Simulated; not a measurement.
# SiO2 (Ima2): notebook

One crystal, SiO2, is run at these levels: revPBE, BLYP, r2SCAN; tasks: relaxation of cell and atoms.

All numbers are computed with an electronic-structure code; they aren't measurements. Logs are shortened: lines on timing, memory, paths and dates and some standing lists are left out, and cuts for length are marked.

## Step 1: The crystal as given

It takes space group Ima2 (No. 46, orthorhombic). Conventional cell: a = 10.217 Å, b = 7.958 Å, c = 4.957 Å, α = 90.00°, β = 90.00°, γ = 90.00°. Around Si (site symmetry 1) lie 4 O at 1.61 to 1.62 Å. Around O (site symmetry 2) lie 2 Si at 1.61 Å. Around O (site symmetry m) lie 2 Si at 1.62 Å. Around O (site symmetry 1) lie 2 Si at 1.62 Å.

## Step 2: Relaxation of cell and atoms, revPBE

Input file input.yaml:

```yaml
crystal:
  lattice:
    - [-5.1085, 3.97895, 2.47825]
    - [5.1085, -3.97895, 2.47825]
    - [5.1085, 3.97895, -2.47825]
  atoms:
    - { symbol: Si, position: [0.1434, 0.89817, 0.04157] }
    - { symbol: Si, position: [0.8566, 0.10183, 0.95843] }
    - { symbol: Si, position: [0.1434, 0.60183, 0.74523] }
    - { symbol: Si, position: [0.8566, 0.39817, 0.25477] }
    - { symbol: O, position: [0.90569, 0.90569, 0.0] }
    - { symbol: O, position: [0.90569, 0.40569, 0.5] }
    - { symbol: O, position: [0.0339, 0.70843, 0.82547] }
    - { symbol: O, position: [0.88296, 0.20843, 0.17453] }
    - { symbol: O, position: [0.12464, 0.7359, 0.23008] }
    - { symbol: O, position: [0.50582, 0.89456, 0.76992] }
    - { symbol: O, position: [0.12464, 0.39456, 0.88874] }
    - { symbol: O, position: [0.50582, 0.2359, 0.11126] }
hamiltonian:
  xc: revpbe
  pseudopotentials: { kind: paw }
kpoints:
  mp_grid: { grid: [6, 6, 6] }
scf:
  occupations: { method: fermi_dirac, width: 0.05 }
output:
  forces: true
  stress: true
  eigenvalues: true
  write_density: true
  write_potential: true
  elf: true
  volumetric_format: npy
relax:
  f_tol: 0.01
  max_steps: 40
  cell: { stress_tol: 0.05 }
```

Potentials or basis: built-in PAW.

Started as:

```sh
$ dft run input.yaml --threads 4 --pin off --max-ram 11264MiB --backend cpu --events-out ev --progress --plain --runs-dir out
```

Standard output:

```text
Warning: RAYON_NUM_THREADS=4 ignored (pool sized by the plan → 4); use --threads N
Engine: dft, aarch64-unknown-linux-gnu
Pseudopotentials: kind: paw
Pseudopotential: Si, paw, valence charge 4, recommended cutoff 420 eV (normal), Si.paw
Pseudopotential: O, paw, valence charge 6, recommended cutoff 420 eV (normal), O.paw
Functional definition: revPBE
  parameter kappa = 1.245
  parameter beta = 0.06672455060314922
  exchange = pbe_x(kappa = kappa, mu = beta*pi^2/3)
  correlation = pbe_c(beta = beta)
Crystal: 12 atoms, lattice volume = 201.496 Å³
Basis set: ecut = 420 eV, 3965 PW (Γ), exchange–correlation on 96×96×96 points (8 copies of the dense FFT grid, shifted against one another)
Bands: 44, of which v1, the nominal top of the filled ones, is band 32 counted from 1 (31 counted from 0)
Symmetry: 4 space group operations
Space group: Ima2 (ITA 46), of the structure as read, at distance tolerance 5.9e-5 Å
k-points: 46 of 216 (time reversal used)
Non-local potential: Si, projectors of the file, l = 0: 2, l = 1: 2, l = 2: 2
Non-local potential: O, projectors of the file, l = 0: 2, l = 1: 2, l = 2: 1
PAW form: soft (Blöchl's): semilocal exchange-correlation on the pseudo side does not see the compensation charge
PAW frozen core: Si, regenerated for the run's functional, and the local potential with it (the file was generated under x = pbe(κ = 0.804, μ = 0.2195149727645171), c = pbe(β = 0.06672455060314922))
PAW frozen core: O, regenerated for the run's functional, and the local potential with it (the file was generated under x = pbe(κ = 0.804, μ = 0.2195149727645171), c = pbe(β = 0.06672455060314922))
PAW one-centre angular grid: Si, 110 points (default); XC on 64 Gauss nodes
PAW one-centre angular grid: O, 110 points (default); XC on 64 Gauss nodes
Initial density: superposition of atomic densities (neutral atoms: chi_scale 0, normalization atom), corrected by the library's trained network
Initial wavefunctions: pseudopotential atomic-orbital guess
Functional: x = revpbe(κ = 1.245, μ = 0.2195149727645171), c = pbe(β = 0.06672455060314922)
SCF iter   1: F=—  HF=-7115.271473 eV  |F-HF|=—  |Δ(HF+E_count)|=         —  Δρ=2.31e-3  dr2=9.12e-3  ethr=1.77e-3  ⟨swp⟩=7.1  Hψ=10795  notcnv=0  defer=77
preconditioner: auto → Resta (q_TF=auto, 2.254 Å⁻¹)  ε∞=2.6  [insulator: Δε(μ)=5.922 eV  Ē_g=16.640 eV  σ=0.050 eV  W_gap=1.00  n_scr=44 (ndim 8)  ℏωp=20.9 eV  f_vac=0.319  D(μ)=0.00/eV (n_scr^D=0)  ε∞_Penn≈2.6  vacuum switching on, ρ_ref=2.0e-2 e/Å³]
SCF iter   2: F=—  HF=-7115.276731 eV  |F-HF|=—  |Δ(HF+E_count)|=   5.26e-3  Δρ=1.23e-3  dr2=1.23e-3  ethr=1.42e-5  ⟨swp⟩=2.9  Hψ=4164  notcnv=0  defer=215
SCF iter   3: F=—  HF=-7115.278636 eV  |F-HF|=—  |Δ(HF+E_count)|=   1.90e-3  Δρ=4.15e-4  dr2=2.58e-4  ethr=1.93e-6  ⟨swp⟩=2.1  Hψ=2890  notcnv=0  defer=215
SCF iter   4: F=—  HF=-7115.278620 eV  |F-HF|=—  |Δ(HF+E_count)|=   1.68e-5  Δρ=6.47e-5  dr2=7.39e-6  ethr=4.03e-7  ⟨swp⟩=2.0  Hψ=3230  notcnv=0  defer=215
SCF iter   5: F=—  HF=-7115.278435 eV  |F-HF|=—  |Δ(HF+E_count)|=   1.85e-4  Δρ=4.72e-5  dr2=3.00e-6  ethr=1.15e-8  ⟨swp⟩=2.0  Hψ=3496  notcnv=0  defer=215
SCF iter   6: F=—  HF=-7115.278435 eV  |F-HF|=—  |Δ(HF+E_count)|=   2.60e-7  Δρ=9.22e-6  dr2=1.42e-7  ethr=4.68e-9  ⟨swp⟩=2.0  Hψ=2975  notcnv=0  defer=215
SCF iter   7: F=-7115.278435 eV  HF=-7115.278435 eV  |F-HF|=5.41e-9  |Δ(HF+E_count)|=   2.03e-7  Δρ=2.07e-6  dr2=5.87e-9  ethr=1.56e-10  ⟨swp⟩=17.4  Hψ=15704  notcnv=0
SCF 1 converged in 7 iterations: F = -7115.278435 eV  dr2 = 5.87e-9
relax step   1: F+E_penalty+E_count = -7115.27843476 eV  Δ(F+E_penalty+E_count) = +0.000e0 eV  max|allowed force component| = 5.292e-1 eV/Å  Δτ_max = 0.0000 Å  P = +4.802 GPa  Ω = 201.496 Å³  (7 SCF iters, dr2 threshold 1.00e-7 eV, accepted)
Crystal: 12 atoms, lattice volume = 206.078 Å³
Basis set: ecut = 420 eV, 4053 PW (Γ), exchange–correlation on 96×96×96 points (8 copies of the dense FFT grid, shifted against one another)
Initial density: handed on by an earlier stage of this run
Initial wavefunctions: those handed on with the density
iter 1 solved again at ethr=4.54e-5 eV; its pass at ethr=3.10e-3 eV (dr2=2.91e-2 eV) is discarded
SCF iter   1: F=—  HF=-7115.374597 eV  |F-HF|=—  |Δ(HF+E_count)|=         —  Δρ=3.99e-3  dr2=2.88e-2  ethr=4.54e-5  ⟨swp⟩=3.1  Hψ=9563  notcnv=0
[... 169 lines left out ...]
SCF converged after 6 iterations
Free energy (F): -7115.546643 eV
Harris-Foulkes:  -7115.546643 eV  (|F-HF|=5.46e-11)
Internal energy: -7115.546643 eV  (E = F + TS)
E sigma→0 (E₀):  -7115.546643 eV
Fermi energy:    2.265105 eV
--- Per-component energies (eV) ---
  E_band       = -476.289435
  E_kinetic    = 1605.526717
  E_local      = -6005.639866  (includes V_loc(G=0)·N_el)
  E_nonlocal   = 471.369113
  E_hartree    = 2350.179638
  E_xc         = -818.234805
  E_vxc        = -947.044714  (∫ρ·V_xc dr)
  E_paw        = -3340.051799  (= ΣΔE_a)
  E_vpaw       = -300.880280  (= ΣTr[D̂ρ^β])
  E_aug_tail   = 0.020538  (compensation charges beyond the density's cutoff)
  E_ewald      = -1378.516528
  E_core_change = -0.199650  (= ΣΔE_core)
  E_smearing   = -0.000000  (= −TS)
  E_closure    = -0.000000  (closes the sum)
  Σ components = -7115.546643   (vs F -7115.546643, Δ=0.00e0)
--- Forces (eV/Å), atoms counted from 1 ---
  atom   1  Si    -0.00035842    -0.00009212    -0.00002273
  atom   2  Si     0.00035842     0.00009212    -0.00002273
  atom   3  Si     0.00035842    -0.00009212    -0.00002273
  atom   4  Si    -0.00035842     0.00009212    -0.00002273
  atom   5  O      0.00000000    -0.00000000     0.00007826
  atom   6  O      0.00000000     0.00000000     0.00007826
  atom   7  O      0.00000000     0.00008749     0.00002631
  atom   8  O      0.00000000    -0.00008749     0.00002631
  atom   9  O      0.00026198    -0.00006980    -0.00002975
  atom  10  O     -0.00026198     0.00006980    -0.00002975
  atom  11  O     -0.00026198    -0.00006980    -0.00002975
  atom  12  O      0.00026198     0.00006980    -0.00002975
  max |Σ_I F_I| component: 7.96e-7 eV/Å
--- Stress (GPa, compression-positive) ---
       -0.037723       0.000000       0.000000
        0.000000       0.043791       0.000000
        0.000000       0.000000       0.011542
  P = ⅓ Tr σ = 0.0059 GPa (0.059 kbar)
--- Band table (eV; the first three rows and the last of 46) ---
  k-point 0: bands = ["-19.8682", "-18.9922", "-18.5488", "-18.4772", "-17.9610", "-17.9202", "-17.9088", "-17.9066", "-9.0955", "-8.7166", "-8.1935", "-6.1101", "-6.0290", "-5.8659", "-5.8616", "-5.4573", "-3.9223", "-3.4331", "-3.0272", "-2.8912", "-2.5388", "-2.4486", "-2.4295", "-2.3831", "-1.8987", "-1.8716", "-1.7138", "-1.6926", "-1.5774", "-1.1100", "-0.9484", "-0.9175", "5.0091", "8.0783", "8.1963", "8.3781", "8.7306", "8.8411", "9.0574", "9.2090", "9.2640", "9.5941", "9.9406", "10.2685"]
  k-point 1: bands = ["-19.8395", "-19.0735", "-18.6057", "-18.3676", "-17.9543", "-17.9222", "-17.9081", "-17.9063", "-9.2263", "-8.7703", "-7.9462", "-6.1576", "-5.9993", "-5.8807", "-5.8412", "-5.4935", "-3.9073", "-3.4325", "-3.0389", "-2.8742", "-2.5471", "-2.5083", "-2.4409", "-2.3845", "-2.0339", "-1.8659", "-1.7771", "-1.7279", "-1.3701", "-1.0822", "-0.9925", "-0.8457", "5.1657", "7.7110", "8.2357", "8.3890", "8.7121", "8.7968", "9.1180", "9.2318", "9.2832", "9.7607", "9.9566", "10.3240"]
  k-point 2: bands = ["-19.7660", "-19.2337", "-18.6318", "-18.2584", "-17.9383", "-17.9232", "-17.9113", "-17.9028", "-9.4380", "-8.7862", "-7.5703", "-6.2714", "-5.9290", "-5.8824", "-5.8209", "-5.5867", "-3.8710", "-3.4338", "-3.0385", "-2.8579", "-2.7177", "-2.5174", "-2.4355", "-2.3888", "-2.1543", "-1.9546", "-1.7884", "-1.7539", "-1.1653", "-1.0297", "-1.0024", "-0.7723", "5.5863", "7.0402", "8.1734", "8.4581", "8.6763", "8.8117", "9.1105", "9.3068", "9.5476", "9.7085", "9.9932", "10.3907"]
  k-point 45: bands = ["-19.4875", "-19.4490", "-19.0038", "-17.9405", "-17.9227", "-17.9215", "-17.9085", "-17.8946", "-10.0685", "-8.0013", "-7.0265", "-6.8995", "-6.2489", "-5.8405", "-5.6654", "-5.4505", "-3.7939", "-3.5146", "-3.0940", "-3.0779", "-2.7261", "-2.5897", "-2.5225", "-2.3034", "-2.1780", "-2.1236", "-1.8951", "-1.7044", "-1.0964", "-0.9862", "-0.6982", "-0.6930", "6.8353", "6.9495", "7.3462", "7.5244", "8.4537", "8.6052", "9.1204", "9.7129", "9.7711", "9.9753", "10.1894", "10.4785"]
--- Relaxed structure (12 steps of the walk, 12 accepted, 3 SCFs on fresh bases) ---
  F+E_penalty+E_count = -7115.54664253 eV   max|allowed force component| = 3.584e-4 eV/Å   (the final SCF, on the basis selected at the relaxed cell)
  cell:  # Å, volume = 224.5347 Å³
    - [-4.984317242769697, 4.334794804127134, 2.5980610284294707]
    - [4.984317242769697, -4.334794804127134, 2.5980610284294707]
    - [4.984317242769697, 4.334794804127134, -2.5980610284294707]
  atoms:
    - { symbol: Si, position: [0.1496862289117089, 0.9071185920727454, 0.05756670699095995] }
    - { symbol: Si, position: [0.8495518850817851, 0.09211952192074876, 0.9424332930090402] }
    - { symbol: Si, position: [0.14968622891170866, 0.5921195219207488, 0.7425676368389634] }
    - { symbol: Si, position: [0.8495518850817854, 0.4071185920727452, 0.25743236316103646] }
    - { symbol: O, position: [0.943857579494284, 0.943857579494284, -1.8165632850969967e-20] }
    - { symbol: O, position: [0.9438575794942838, 0.44385757949428384, 0.5] }
    - { symbol: O, position: [0.07721088988486612, 0.7289067679717298, 0.8483041219131365] }
    - { symbol: O, position: [0.880602646058593, 0.22890676797172954, 0.15169587808686347] }
    - { symbol: O, position: [0.06950996164130341, 0.7273680000439459, 0.22430042314475684] }
    - { symbol: O, position: [0.5030675768991891, 0.8452095384965468, 0.7756995768552433] }
    - { symbol: O, position: [0.06950996164130344, 0.3452095384965467, 0.8421419615973575] }
    - { symbol: O, position: [0.5030675768991891, 0.22736800004394592, 0.1578580384026424] }
```

Run time: 2.8 min. Hardware: 4 threads of Arm Neoverse V2, shared host; peak memory 0.83 GiB.

Results:

```yaml
Free_energy: -7115.5466 eV
Relaxed_volume: 18.71 Å³/atom
Relaxed_cell: a = 7.098 Å, b = 7.098 Å, c = 7.098 Å, α = 90.79°, β = 104.72°, γ = 137.06°
Space_group_after_relaxing_to_0.05_Å: Ima2 (No. 46)
Energy_gained_by_relaxing: 22.4 meV/atom
Ionic_steps: 15
Pressure_after_relaxing: 0.0 GPa
Band_gap_on_the_k_mesh: 5.69 eV, indirect (least direct gap 5.93 eV)
```

Step by step:
```
step  energy change (eV)  largest force (eV/Å)  volume (Å³)
   1              0.0000                0.5657       201.50
   2             -0.0877                0.3308       206.08
   3             -0.1356                0.2084       213.11
   4             -0.1584                0.0724       217.93
   5             -0.1589                0.0778       218.95
   6             -0.1616                0.0077       218.47
   7             -0.2431                0.0068       218.47
   8             -0.2497                0.0151       223.06
   9             -0.2482                0.0043       223.78
  10             -0.2662                0.0046       223.78
  11             -0.2661                0.0032       224.42
  12             -0.2660                0.0171       224.52
  13             -0.2660                0.0138       224.53
  14             -0.2660                0.0001       224.53
  15             -0.2682                0.0004       224.53
```

Final structure:
```yaml
crystal:
  lattice:
    - [-4.98432, 4.33479, 2.59806]
    - [4.98432, -4.33479, 2.59806]
    - [4.98432, 4.33479, -2.59806]
  atoms:
    - { symbol: Si, position: [0.14969, 0.90712, 0.05757] }
    - { symbol: Si, position: [0.84955, 0.09212, 0.94243] }
    - { symbol: Si, position: [0.14969, 0.59212, 0.74257] }
    - { symbol: Si, position: [0.84955, 0.40712, 0.25743] }
    - { symbol: O, position: [0.94386, 0.94386, 0.00000] }
    - { symbol: O, position: [0.94386, 0.44386, 0.50000] }
    - { symbol: O, position: [0.07721, 0.72891, 0.84830] }
    - { symbol: O, position: [0.88060, 0.22891, 0.15170] }
    - { symbol: O, position: [0.06951, 0.72737, 0.22430] }
    - { symbol: O, position: [0.50307, 0.84521, 0.77570] }
    - { symbol: O, position: [0.06951, 0.34521, 0.84214] }
    - { symbol: O, position: [0.50307, 0.22737, 0.15786] }
```

Levels at points of the mesh, in eV from the valence-band top:
```tsv
k point	band 30	band 31	band 32	band 33	band 34	band 35
(0.00, 0.00, 0.00)	-0.43	-0.26	-0.23	5.69	8.76	8.88
(0.00, 0.00, -0.50)	-0.35	-0.26	-0.06	6.69	7.21	8.81
(0.00, -0.50, 0.00)	-0.80	-0.16	-0.16	7.93	7.93	9.04
(0.00, -0.50, -0.50)	-0.69	-0.47	0.00	7.70	8.34	8.66
(-0.50, -0.50, -0.50)	-0.30	-0.01	-0.01	7.52	7.63	8.03
```

Caveat: the plane-wave basis is chosen anew once the cell has moved, so the energies of steps on either side of that aren't comparable; the pressure holds a Pulay correction of +0.4 GPa for the finite cutoff; the PAW data sets come from PBE, with cores solved anew for the run's functional, which leaves a small shift of forces and pressure. As with any semilocal functional, this revPBE gap is likely too small.

## Step 3: Relaxation of cell and atoms, BLYP

input.yaml: that of step 2 with these lines changed.

```diff
@@ -19,3 +19,3 @@
 hamiltonian:
-  xc: revpbe
+  xc: blyp
   pseudopotentials: { kind: paw }
@@ -29,6 +29,2 @@
   eigenvalues: true
-  write_density: true
-  write_potential: true
-  elf: true
-  volumetric_format: npy
 relax:
```

Potentials or basis: built-in PAW.

Started as:

```sh
$ dft run input.yaml --threads 4 --pin off --max-ram 11264MiB --backend cpu --events-out ev --progress --plain --runs-dir out
```

It took 3.1 min on 4 threads of Arm Neoverse V2, shared host; peak memory 0.77 GiB.

The run converged. Its results:

```yaml
Free_energy: -7127.3988 eV
Relaxed_volume: 18.89 Å³/atom
Relaxed_cell: a = 7.106 Å, b = 7.106 Å, c = 7.106 Å, α = 91.72°, β = 103.95°, γ = 136.80°
Space_group_after_relaxing_to_0.05_Å: Ima2 (No. 46)
Energy_gained_by_relaxing: 25.7 meV/atom
Ionic_steps: 16
Pressure_after_relaxing: 0.0 GPa
Band_gap_on_the_k_mesh: 5.62 eV, indirect (least direct gap 5.74 eV)
```

Step by step:
| step | energy change (eV) | largest force (eV/Å) | volume (Å³) |
| --- | --- | --- | --- |
| 1 | 0.0000 | 0.3991 | 201.50 |
| 2 | -0.0730 | 0.2120 | 205.89 |
| 3 | -0.1225 | 0.2468 | 213.83 |
| 4 | -0.1545 | 0.0671 | 218.41 |
| 5 | -0.1537 | 0.0791 | 219.95 |
| 6 | -0.1564 | 0.0116 | 219.38 |
| 7 | -0.2684 | 0.0081 | 219.38 |
| 8 | -0.2788 | 0.0156 | 224.17 |
| 9 | -0.2746 | 0.0061 | 225.70 |
| 10 | -0.3039 | 0.0067 | 225.70 |
| 11 | -0.3043 | 0.0044 | 226.46 |
| 12 | -0.3040 | 0.0160 | 226.60 |
| 13 | -0.3040 | 0.0002 | 226.60 |
| 14 | -0.3079 | 0.0008 | 226.60 |
| 15 | -0.3079 | 0.0017 | 226.70 |
| 16 | -0.3082 | 0.0017 | 226.70 |

Final structure:
```cif
data_structure
_symmetry_space_group_name_H-M 'P 1'
_symmetry_Int_Tables_number 1
_cell_length_a 7.1061
_cell_length_b 7.1061
_cell_length_c 7.1061
_cell_angle_alpha 91.719
_cell_angle_beta 103.951
_cell_angle_gamma 136.795
_cell_volume 226.70
loop_
_atom_site_label
_atom_site_type_symbol
_atom_site_fract_x
_atom_site_fract_y
_atom_site_fract_z
_atom_site_occupancy
Si1 Si 0.15069 0.90875 0.06040 1
Si2 Si 0.84835 0.09029 0.93960 1
Si3 Si 0.15069 0.59029 0.74194 1
Si4 Si 0.84835 0.40875 0.25806 1
O1 O 0.95525 0.95525 0.00000 1
O2 O 0.95525 0.45525 0.50000 1
O3 O 0.08761 0.73411 0.85351 1
O4 O 0.88060 0.23411 0.14649 1
O5 O 0.05414 0.72228 0.22024 1
O6 O 0.50204 0.83390 0.77976 1
O7 O 0.05414 0.33390 0.83187 1
O8 O 0.50204 0.22228 0.16813 1
```

Levels at points of the mesh, in eV from the valence-band top:
| k point | band 30 | band 31 | band 32 | band 33 | band 34 | band 35 |
| --- | --- | --- | --- | --- | --- | --- |
| (0.00, 0.00, 0.00) | -0.46 | -0.23 | -0.12 | 5.62 | 8.82 | 8.85 |
| (0.00, 0.00, -0.50) | -0.32 | -0.24 | -0.03 | 6.57 | 7.17 | 8.78 |
| (0.00, -0.50, 0.00) | -0.79 | -0.17 | -0.17 | 7.84 | 7.84 | 9.01 |
| (0.00, -0.50, -0.50) | -0.68 | -0.48 | -0.01 | 7.65 | 8.17 | 8.62 |
| (-0.50, -0.50, -0.50) | -0.15 | -0.02 | -0.01 | 7.42 | 7.53 | 8.05 |

Caveat: the plane-wave basis is chosen anew once the cell has moved, so the energies of steps on either side of that aren't comparable; the pressure holds a Pulay correction of +0.5 GPa for the finite cutoff; the PAW data sets come from PBE, with cores solved anew for the run's functional, which leaves a small shift of forces and pressure. A k mesh can miss the band edges.

(Part 1 of 2 ends here.)
